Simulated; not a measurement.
# Ti2GeC (P6_3/mmc): a series of runs

Runs on Ti2GeC. Level: PBEsol. Tasks: relaxation of cell and atoms.

All numbers are computed with an electronic-structure code; they aren't measurements. Logs are shortened: lines on timing, memory, paths and dates and some standing lists are left out, and cuts for length are marked.

## (1) The structure

It takes space group P6_3/mmc (No. 194, hexagonal). Conventional cell: a = 3.087 Å, b = 3.087 Å, c = 12.916 Å, α = 90.00°, β = 90.00°, γ = 120.00°. Around Ge (site symmetry -6m2) lie 6 Ti at 2.74 Å and 6 Ge at 3.09 Å. Around Ti (site symmetry 3m) lie 3 C at 2.12 Å. C (site symmetry -3m) is surrounded by 6 Ti at 2.12 Å.

The cell is a database's computed one.

## (2) Relaxation of cell and atoms, PBEsol

Input file input.yaml:

```yaml
crystal:
  lattice:
    - [3.0872933698, 0.0, 0.0]
    - [-1.5436466849, 2.6736744872, 0.0]
    - [0.0, 0.0, 12.91561085]
  atoms:
    - { symbol: Ge, position: [0.3333333333, 0.6666666667, 0.75] }
    - { symbol: Ge, position: [0.6666666667, 0.3333333333, 0.25] }
    - { symbol: Ti, position: [0.6666666667, 0.3333333333, 0.91065908] }
    - { symbol: Ti, position: [0.3333333333, 0.6666666667, 0.08934092] }
    - { symbol: Ti, position: [0.3333333333, 0.6666666667, 0.41065908] }
    - { symbol: Ti, position: [0.6666666667, 0.3333333333, 0.58934092] }
    - { symbol: C, position: [0.0, 0.0, 0.0] }
    - { symbol: C, position: [0.0, 0.0, 0.5] }
hamiltonian:
  xc: pbesol
  pseudopotentials: { kind: paw }
kpoints:
  mp_grid: { grid: [10, 10, 2] }
scf:
  occupations: { method: fermi_dirac, width: 0.05 }
output:
  forces: true
  stress: true
  eigenvalues: true
relax:
  f_tol: 0.01
  max_steps: 40
  cell: { stress_tol: 0.05 }
```

Potentials or basis: built-in PAW.

Run with:

```
dft run input.yaml --threads 4 --pin off --max-ram 11264MiB --backend cpu --events-out ev --progress --plain --runs-dir out
```

The program printed:

```text
Warning: RAYON_NUM_THREADS=4 ignored (pool sized by the plan → 4); use --threads N
Engine: dft, aarch64-unknown-linux-gnu
Pseudopotentials: kind: paw
Pseudopotential: Ge, paw, valence charge 14, recommended cutoff 420 eV (normal), Ge.paw
Pseudopotential: Ti, paw, valence charge 12, recommended cutoff 420 eV (normal), Ti.paw
Pseudopotential: C, paw, valence charge 4, recommended cutoff 420 eV (normal), C.paw
Functional definition: PBEsol
  exchange = pbesol_x
  correlation = pbesol_c
Crystal: 8 atoms, lattice volume = 106.611 Å³
Basis set: ecut = 420 eV, 2059 PW (Γ), exchange–correlation on 48×48×180 points (8 copies of the dense FFT grid, shifted against one another)
Bands: 51, of which v1, the nominal top of the filled ones, is band 42 counted from 1 (41 counted from 0)
Symmetry: 24 space group operations
Space group: P63/mmc (ITA 194), of the structure as read, at distance tolerance 4.7e-5 Å
k-points: 28 of 200
Non-local potential: Ge, projectors of the file, l = 0: 2, l = 1: 2, l = 2: 3, l = 3: 1
Non-local potential: Ti, projectors of the file, l = 0: 3, l = 1: 2, l = 2: 3, l = 3: 1
Non-local potential: C, projectors of the file, l = 0: 2, l = 1: 2, l = 2: 1
PAW form: soft (Blöchl's): semilocal exchange-correlation on the pseudo side does not see the compensation charge
PAW frozen core: Ge, regenerated for the run's functional, and the local potential with it (the file was generated under x = pbe(κ = 0.804, μ = 0.2195149727645171), c = pbe(β = 0.06672455060314922))
PAW frozen core: Ti, regenerated for the run's functional, and the local potential with it (the file was generated under x = pbe(κ = 0.804, μ = 0.2195149727645171), c = pbe(β = 0.06672455060314922))
PAW frozen core: C, regenerated for the run's functional, and the local potential with it (the file was generated under x = pbe(κ = 0.804, μ = 0.2195149727645171), c = pbe(β = 0.06672455060314922))
PAW one-centre angular grid: Ge, 590 points (default); XC on 64 Gauss nodes
PAW one-centre angular grid: Ti, 590 points (default); XC on 64 Gauss nodes
PAW one-centre angular grid: C, 110 points (default); XC on 64 Gauss nodes
Initial density: superposition of atomic densities (neutral atoms: chi_scale 0, normalization atom), corrected by the library's trained network
Initial wavefunctions: pseudopotential atomic-orbital guess
Functional: x = pbesol(κ = 0.804, μ = 0.12345679012345678), c = pbesol(β = 0.046)
SCF iter   1: F=—  HF=-18903.209130 eV  |F-HF|=—  |Δ(HF+E_count)|=         —  Δρ=5.33e-3  dr2=2.84e-2  ethr=1.77e-3  ⟨swp⟩=5.3  Hψ=5441  notcnv=0  defer=1
preconditioner: auto → Kerker (q_TF=auto, 2.622 Å⁻¹)  [metal: Δε(μ)=0.028 eV  Ē_g=13.732 eV  σ=0.050 eV  W_gap=0.14  n_scr=40 (ndim 8)  ℏωp=25.9 eV  f_vac=0.000  D(μ)=3.52/eV (n_scr^D=28)]
SCF iter   2: F=—  HF=-18903.201541 eV  |F-HF|=—  |Δ(HF+E_count)|=   7.59e-3  Δρ=2.72e-3  dr2=1.06e-2  ethr=3.38e-5  ⟨swp⟩=2.3  Hψ=2345  notcnv=0  defer=32
SCF iter   3: F=—  HF=-18903.199044 eV  |F-HF|=—  |Δ(HF+E_count)|=   2.50e-3  Δρ=7.55e-4  dr2=2.37e-3  ethr=1.26e-5  ⟨swp⟩=2.0  Hψ=1829  notcnv=0  defer=32
SCF iter   4: F=—  HF=-18903.198624 eV  |F-HF|=—  |Δ(HF+E_count)|=   4.20e-4  Δρ=2.84e-4  dr2=4.44e-4  ethr=2.82e-6  ⟨swp⟩=2.0  Hψ=2060  notcnv=0  defer=32
SCF iter   5: F=—  HF=-18903.198499 eV  |F-HF|=—  |Δ(HF+E_count)|=   1.25e-4  Δρ=1.16e-4  dr2=1.99e-5  ethr=5.29e-7  ⟨swp⟩=2.0  Hψ=2118  notcnv=0  defer=32
SCF iter   6: F=—  HF=-18903.198424 eV  |F-HF|=—  |Δ(HF+E_count)|=   7.50e-5  Δρ=3.93e-5  dr2=2.18e-6  ethr=2.36e-8  ⟨swp⟩=2.0  Hψ=1848  notcnv=0  defer=32
SCF iter   7: F=—  HF=-18903.198424 eV  |F-HF|=—  |Δ(HF+E_count)|=   3.49e-7  Δρ=1.08e-5  dr2=1.77e-7  ethr=2.59e-9  ⟨swp⟩=2.0  Hψ=1799  notcnv=0  defer=32
SCF iter   8: F=-18903.198424 eV  HF=-18903.198424 eV  |F-HF|=6.19e-9  |Δ(HF+E_count)|=   3.85e-8  Δρ=2.11e-6  dr2=8.78e-9  ethr=1.19e-10  ⟨swp⟩=7.7  Hψ=4888  notcnv=0
SCF 1 converged in 8 iterations: F = -18903.198424 eV  dr2 = 8.78e-9
relax step   1: F+E_penalty+E_count = -18903.19842351 eV  Δ(F+E_penalty+E_count) = +0.000e0 eV  max|allowed force component| = 2.724e-1 eV/Å  Δτ_max = 0.0000 Å  P = -4.301 GPa  Ω = 106.611 Å³  (8 SCF iters, dr2 threshold 1.00e-7 eV, accepted)
Crystal: 8 atoms, lattice volume = 103.542 Å³
Basis set: ecut = 420 eV, 2011 PW (Γ), exchange–correlation on 48×48×180 points (8 copies of the dense FFT grid, shifted against one another)
Initial density: handed on by an earlier stage of this run
Initial wavefunctions: those handed on with the density
[... 44 lines left out ...]
SCF iter   5: F=—  HF=-18903.239476 eV  |F-HF|=—  |Δ(HF+E_count)|=  3.13e-10  Δρ=3.27e-7  dr2=1.62e-10  ethr=1.63e-12  ⟨swp⟩=2.0  Hψ=2111  notcnv=0
SCF iter   6: F=-18903.239476 eV  HF=-18903.239476 eV  |F-HF|=1.09e-11  |Δ(HF+E_count)|=  1.46e-11  Δρ=5.76e-8  dr2=7.57e-12  ethr=1.00e-12  ⟨swp⟩=4.4  Hψ=4217  notcnv=0
SCF 5 converged in 6 iterations: F = -18903.239476 eV  dr2 = 7.57e-12
relax step   5: F+E_penalty+E_count = -18903.23947575 eV  Δ(F+E_penalty+E_count) = +1.620e-3 eV  max|allowed force component| = 6.633e-4 eV/Å  Δτ_max = 0.0000 Å  P = -0.027 GPa  Ω = 104.139 Å³  stress off target by 2.92e-2 GPa  SCF on the basis re-selected at this cell (its energy is not comparable with the rows above)  (6 SCF iters)
basis re-selected at this cell: Δ(F+E_penalty+E_count) = +1.620e-3 eV, ΔP = -0.015 GPa vs the last step (what re-selecting the basis moved, of the pressure what is left beyond the Pulay correction that the steps carried, after the strain that the cell walked since its last selection, with what the two solves' SCF thresholds leave and, on support functions, any second-order correction that the steps lacked; it is no measure of the basis error at this ecutwfc). This SCF's stress stands 2.92e-2 GPa from its target on what of the cell is left free (relax.cell.stress_tol is 5.00e-2 GPa) and its largest allowed force component is 6.63e-4 eV/Å (relax.f_tol is 1.00e-2 eV/Å): within both
SCF converged after 6 iterations
Free energy (F): -18903.239476 eV
Harris-Foulkes:  -18903.239476 eV  (|F-HF|=1.09e-11)
Internal energy: -18903.211349 eV  (E = F + TS)
E sigma→0 (E₀):  -18903.225412 eV
Entropy (-TS):   -0.028127 eV (-3.516 meV/atom)
Fermi energy:    14.397578 eV
--- Per-component energies (eV) ---
  E_band       = -661.801107
  E_kinetic    = 1501.685741
  E_local      = -7171.410120  (includes V_loc(G=0)·N_el)
  E_nonlocal   = 924.134344
  E_hartree    = 3072.971012
  E_xc         = -641.256368
  E_vxc        = -746.243621  (∫ρ·V_xc dr)
  E_paw        = -8235.093969  (= ΣΔE_a)
  E_vpaw       = -1315.910691  (= ΣTr[D̂ρ^β])
  E_aug_tail   = 0.001179  (compensation charges beyond the density's cutoff)
  E_ewald      = -8356.678781
  E_core_change = 2.435611  (= ΣΔE_core)
  E_smearing   = -0.028127  (= −TS)
  E_closure    = 0.000000  (closes the sum)
  Σ components = -18903.239476   (vs F -18903.239476, Δ=0.00e0)
--- Forces (eV/Å), atoms counted from 1 ---
  atom   1  Ge     0.00000000    -0.00000000     0.00000000
  atom   2  Ge    -0.00000000     0.00000000    -0.00000000
  atom   3  Ti    -0.00000000     0.00000000     0.00066332
  atom   4  Ti     0.00000000    -0.00000000    -0.00066332
  atom   5  Ti     0.00000000    -0.00000000     0.00066332
  atom   6  Ti    -0.00000000     0.00000000    -0.00066332
  atom   7  C     -0.00000000     0.00000000     0.00000000
  atom   8  C      0.00000000     0.00000000    -0.00000000
  max |Σ_I F_I| component: 5.55e-17 eV/Å
--- Stress (GPa, compression-positive) ---
       -0.025213       0.000000       0.000000
       -0.000000      -0.025213       0.000000
        0.000000       0.000000      -0.029207
  P = ⅓ Tr σ = -0.0265 GPa (-0.265 kbar)
--- Band table (eV; the first three rows and the last of 28) ---
  k-point 0: bands = ["-42.1123", "-42.1120", "-42.0386", "-42.0383", "-18.7612", "-18.7517", "-18.3642", "-18.3538", "-18.2934", "-18.2934", "-18.2933", "-18.2933", "-18.2432", "-18.2432", "-18.2430", "-18.2430", "-10.0446", "-10.0446", "-10.0446", "-10.0446", "-9.9185", "-9.9184", "-9.9134", "-9.9134", "-9.9134", "-9.9134", "2.2176", "2.9537", "3.0132", "4.0961", "8.2823", "9.5357", "10.9970", "11.7714", "11.7714", "11.8087", "11.8087", "12.4365", "14.3985", "14.8425", "14.9344", "14.9344", "14.9897", "14.9897", "15.7058", "15.7058", "15.9444", "15.9444", "16.6940", "16.6940", "16.7840"]
  k-point 1: bands = ["-42.1121", "-42.1121", "-42.0384", "-42.0384", "-18.7565", "-18.7565", "-18.3589", "-18.3589", "-18.2934", "-18.2934", "-18.2934", "-18.2934", "-18.2431", "-18.2431", "-18.2431", "-18.2431", "-10.0446", "-10.0446", "-10.0446", "-10.0446", "-9.9185", "-9.9185", "-9.9134", "-9.9134", "-9.9134", "-9.9134", "2.4217", "2.4217", "3.7054", "3.7054", "8.8077", "8.8077", "11.7898", "11.7898", "11.7898", "11.7898", "11.7926", "11.7926", "14.6587", "14.6587", "14.9624", "14.9624", "14.9624", "14.9624", "15.8178", "15.8178", "15.8178", "15.8178", "16.7414", "16.7414", "16.7414"]
  k-point 2: bands = ["-42.1058", "-42.1055", "-42.0353", "-42.0350", "-18.7501", "-18.7413", "-18.3852", "-18.3773", "-18.3136", "-18.3114", "-18.3068", "-18.3067", "-18.2750", "-18.2744", "-18.2467", "-18.2466", "-10.0458", "-10.0458", "-10.0374", "-10.0374", "-9.9170", "-9.9169", "-9.9142", "-9.9142", "-9.9140", "-9.9139", "2.4211", "3.0932", "3.2113", "4.1870", "8.5177", "9.7266", "10.6843", "11.5255", "11.8065", "11.8392", "11.9706", "12.4242", "14.3652", "14.5761", "14.6755", "14.9334", "15.0519", "15.1259", "15.2803", "15.5814", "15.8324", "15.8907", "16.7274", "16.7453", "16.8688"]
  k-point 27: bands = ["-42.0231", "-42.0231", "-42.0137", "-42.0137", "-18.6648", "-18.6648", "-18.6263", "-18.6263", "-18.5913", "-18.5913", "-18.4569", "-18.4569", "-18.3842", "-18.3842", "-18.3627", "-18.3627", "-10.0209", "-10.0209", "-9.9994", "-9.9994", "-9.9425", "-9.9425", "-9.9349", "-9.9349", "-9.8679", "-9.8679", "4.5492", "4.5492", "7.3836", "7.3836", "9.9504", "9.9504", "10.4775", "10.4775", "10.7763", "10.7763", "11.5863", "11.5863", "11.9431", "11.9431", "12.2761", "12.2761", "14.4236", "14.4236", "15.3831", "15.3831", "16.5572", "16.5572", "16.9002", "16.9002", "17.1053"]
--- Relaxed structure (4 steps of the walk, 4 accepted, 1 SCFs on fresh bases) ---
  F+E_penalty+E_count = -18903.23947575 eV   max|allowed force component| = 6.633e-4 eV/Å   (the final SCF, on the basis selected at the relaxed cell)
  cell:  # Å, volume = 104.1388 Å³
    - [3.052551861116113, 1.1369261110081127e-32, 6.900546192717241e-19]
    - [-1.5262759305580564, 2.6435874580960212, -3.45027309635862e-19]
    - [2.886825403413468e-18, -8.743199577443144e-35, 12.904937770811895]
  atoms:
    - { symbol: Ge, position: [0.33333333333333326, 0.6666666666666665, 0.75] }
    - { symbol: Ge, position: [0.6666666666666666, 0.33333333333333326, 0.24999999999999997] }
    - { symbol: Ti, position: [0.6666666666666666, 0.33333333333333326, 0.9110756595248886] }
    - { symbol: Ti, position: [0.33333333333333326, 0.6666666666666665, 0.08892434047511126] }
    - { symbol: Ti, position: [0.33333333333333326, 0.6666666666666665, 0.4110756595248887] }
    - { symbol: Ti, position: [0.6666666666666666, 0.33333333333333326, 0.5889243404751113] }
    - { symbol: C, position: [9.92357614050775e-34, 6.889100712419165e-35, -1.7396918307210957e-35] }
    - { symbol: C, position: [1.2518544638517033e-33, 2.043281947175651e-34, 0.49999999999999994] }
```

Wall time 17 s (4 threads of Arm Neoverse V1, shared host); peak memory 0.56 GiB.

Results:

| Property | Result |
| --- | --- |
| Free energy | -18903.2395 eV |
| Relaxed volume | 13.02 Å³/atom |
| Relaxed cell | a = 3.053 Å, b = 3.053 Å, c = 12.905 Å, α = 90.00°, β = 90.00°, γ = 120.00° |
| Space group after relaxing (to 0.05 Å) | P6_3/mmc (No. 194) |
| Energy gained by relaxing | 5.1 meV/atom |
| Ionic steps | 5 |
| Pressure after relaxing | 0.0 GPa |
| Band gap on the k mesh | none (metal or under the smearing width) |

Step by step:
```tsv
step	energy change (eV)	largest force (eV/Å)	volume (Å³)
1	0.0000	0.2724	106.61
2	-0.0363	0.1961	103.54
3	-0.0426	0.0200	104.11
4	-0.0427	0.0007	104.14
5	-0.0411	0.0007	104.14
```

Final structure:
```xyz
8
Lattice="3.0526 0.0000 0.0000 -1.5263 2.6436 0.0000 0.0000 0.0000 12.9049" Properties=species:S:1:pos:R:3 pbc="T T T"
Ge    0.0000    1.7624    9.6787
Ge    1.5263    0.8812    3.2262
Ti    1.5263    0.8812   11.7574
Ti    0.0000    1.7624    1.1476
Ti    0.0000    1.7624    5.3049
Ti    1.5263    0.8812    7.6000
C     0.0000    0.0000    0.0000
C     0.0000    0.0000    6.4525
```

Levels at points of the mesh, in eV from the Fermi level:
```tsv
k point	band 40	band 41	band 42	band 43	band 44	band 45
(0.00, 0.00, 0.00)	0.44	0.54	0.54	0.59	0.59	1.31
(0.00, 0.00, -0.50)	0.26	0.56	0.56	0.56	0.56	1.42
(0.00, -0.50, 0.00)	-2.06	-1.68	-1.57	1.06	1.65	2.14
(0.00, -0.50, -0.50)	-2.14	-1.62	-1.62	1.38	1.38	1.92
```

Caveat: the plane-wave basis is chosen anew once the cell has moved, so the energies of steps on either side of that aren't comparable; the PAW data sets come from PBE, with cores solved anew for the run's functional, which leaves a small shift of forces and pressure.

## (3) Relaxation of cell and atoms, PBEsol, target pressure 2 GPa, at which the enthalpy is minimised

Changes to input.yaml since step 2:

```diff
@@ -25,2 +25,6 @@
   eigenvalues: true
+  write_density: true
+  write_potential: true
+  elf: true
+  volumetric_format: npy
 relax:
@@ -28,2 +32,2 @@
   max_steps: 40
-  cell: { stress_tol: 0.05 }
+  cell: { stress_tol: 0.05, p_target: 2.0 }
```

Potentials or basis: built-in PAW.

Run with:

```
dft run input.yaml --threads 4 --pin off --max-ram 11264MiB --backend cpu --events-out ev --progress --plain --runs-dir out
```

Run time: 24 s. Hardware: 4 threads of Arm Neoverse V1, shared host; peak memory 0.56 GiB.

Results (log left out):

- Free energy: -18903.2321 eV
- Relaxed volume: 12.87 Å³/atom
- Relaxed cell: a = 3.040 Å, b = 3.040 Å, c = 12.858 Å, α = 90.00°, β = 90.00°, γ = 120.00°
- Space group after relaxing (to 0.05 Å): P6_3/mmc (No. 194)
- Energy change on relaxing (the enthalpy is what falls): -4.2 meV/atom
- Ionic steps: 7
- Pressure after relaxing: 2.0 GPa
- Band gap on the k mesh: none (metal or under the smearing width)

Step by step:
| step | energy change (eV) | largest force (eV/Å) | volume (Å³) |
| --- | --- | --- | --- |
| 1 | 0.0000 | 0.2724 | 106.61 |
| 2 | -0.0044 | 0.3228 | 101.77 |
| 3 | -0.0362 | 0.0325 | 102.96 |
| 4 | -0.0363 | 0.0040 | 102.95 |
| 5 | -0.0340 | 0.0039 | 102.95 |
| 6 | -0.0337 | 0.0000 | 102.92 |
| 7 | -0.0337 | 0.0000 | 102.92 |

Final structure:
```
CELL_PARAMETERS angstrom
3.04017 0.00000 0.00000
-1.52008 2.63286 0.00000
0.00000 0.00000 12.85810
ATOMIC_POSITIONS crystal
Ge 0.33333 0.66667 0.75000
Ge 0.66667 0.33333 0.25000
Ti 0.66667 0.33333 0.91077
Ti 0.33333 0.66667 0.08923
Ti 0.33333 0.66667 0.41077
Ti 0.66667 0.33333 0.58923
C 0.00000 0.00000 0.00000
C 0.00000 0.00000 0.50000
```

Levels at points of the mesh, in eV from the Fermi level:
| k point | band 39 | band 40 | band 41 | band 42 | band 43 | band 44 | band 45 | band 46 |
| --- | --- | --- | --- | --- | --- | --- | --- | --- |
| (0.00, 0.00, 0.00) | -0.02 | 0.44 | 0.55 | 0.55 | 0.61 | 0.61 | 1.33 | 1.33 |
| (0.00, 0.00, -0.50) | 0.25 | 0.25 | 0.58 | 0.58 | 0.58 | 0.58 | 1.45 | 1.45 |
| (0.00, -0.50, 0.00) | -2.24 | -2.06 | -1.69 | -1.59 | 1.07 | 1.68 | 2.18 | 2.18 |
| (0.00, -0.50, -0.50) | -2.14 | -2.14 | -1.63 | -1.63 | 1.40 | 1.40 | 1.96 | 1.96 |

Caveat: the plane-wave basis is chosen anew once the cell has moved, so the energies of steps on either side of that aren't comparable; the PAW data sets come from PBE, with cores solved anew for the run's functional, which leaves a small shift of forces and pressure.

## (4) Relaxation of cell and atoms, PBEsol, target pressure 5 GPa, at which the enthalpy is minimised

Changes to input.yaml since step 3:

```diff
@@ -32,2 +32,2 @@
   max_steps: 40
-  cell: { stress_tol: 0.05, p_target: 2.0 }
+  cell: { stress_tol: 0.05, p_target: 5.0 }
```

Run with:

```
dft run input.yaml --threads 4 --pin off --max-ram 11264MiB --backend cpu --events-out ev --progress --plain --runs-dir out
```

It took 21 s on 4 threads of Arm Neoverse V1, shared host; peak memory 0.56 GiB.

Results (log left out):

* Free energy: -18903.1963 eV
* Relaxed volume: 12.66 Å³/atom
* Relaxed cell: a = 3.023 Å, b = 3.023 Å, c = 12.794 Å, α = 90.00°, β = 90.00°, γ = 120.00°
* Space group after relaxing (to 0.05 Å): P6_3/mmc (No. 194)
* Energy change on relaxing (the enthalpy is what falls): +0.3 meV/atom
* Ionic steps: 6
* Pressure after relaxing: 5.0 GPa
* Band gap on the k mesh: none (metal or under the smearing width)

The path:
```csv
step,energy change (eV),largest force (eV/Å),volume (Å³)
1,0.0000,0.2724,106.61
2,0.1155,0.5327,99.15
3,-0.0056,0.0392,101.43
4,-0.0020,0.0093,101.29
5,-0.0011,0.0004,101.26
6,0.0021,0.0003,101.26
```

Final structure:
```cif
data_structure
_symmetry_space_group_name_H-M 'P 1'
_symmetry_Int_Tables_number 1
_cell_length_a 3.0231
_cell_length_b 3.0231
_cell_length_c 12.7944
_cell_angle_alpha 90.000
_cell_angle_beta 90.000
_cell_angle_gamma 120.000
_cell_volume 101.26
loop_
_atom_site_label
_atom_site_type_symbol
_atom_site_fract_x
_atom_site_fract_y
_atom_site_fract_z
_atom_site_occupancy
Ge1 Ge 0.33333 0.66667 0.75000 1
Ge2 Ge 0.66667 0.33333 0.25000 1
Ti1 Ti 0.66667 0.33333 0.91035 1
Ti2 Ti 0.33333 0.66667 0.08965 1
Ti3 Ti 0.33333 0.66667 0.41035 1
Ti4 Ti 0.66667 0.33333 0.58965 1
C1 C 0.00000 0.00000 0.00000 1
C2 C 0.00000 0.00000 0.50000 1
```

Levels at points of the mesh, in eV from the Fermi level:
| k point | band 40 | band 41 | band 42 | band 43 | band 44 | band 45 |
| --- | --- | --- | --- | --- | --- | --- |
| (0.00, 0.00, 0.00) | 0.43 | 0.58 | 0.58 | 0.64 | 0.64 | 1.36 |
| (0.00, 0.00, -0.50) | 0.23 | 0.61 | 0.61 | 0.61 | 0.61 | 1.48 |
| (0.00, -0.50, 0.00) | -2.07 | -1.72 | -1.62 | 1.08 | 1.73 | 2.23 |
| (0.00, -0.50, -0.50) | -2.15 | -1.66 | -1.66 | 1.42 | 1.42 | 2.02 |

Caveat: the plane-wave basis is chosen anew once the cell has moved, so the energies of steps on either side of that aren't comparable; the PAW data sets come from PBE, with cores solved anew for the run's functional, which leaves a small shift of forces and pressure.

## (5) The runs side by side

| cell | target pressure (GPa) | gap on the mesh (eV) | pressure (GPa) |
| --- | --- | --- | --- |
| relaxed | 0 | none | 0.0 |
| relaxed to 2 GPa | 2 | none | 2.0 |
| relaxed to 5 GPa | 5 | none | 5.0 |

Alike in all rows: task relaxation of cell and atoms; level PBEsol; potentials or basis built-in PAW; no spin polarisation; k mesh 10 × 10 × 2; cutoff (eV) 420; smearing fermi-dirac 0.05 eV.

Caveats: the plane-wave basis is chosen anew once the cell has moved, so the energies of steps on either side of that aren't comparable; the PAW data sets come from PBE, with cores solved anew for the run's functional, which leaves a small shift of forces and pressure.

Total energies depend on the potentials used, so only differences within one code and one set of settings carry meaning.
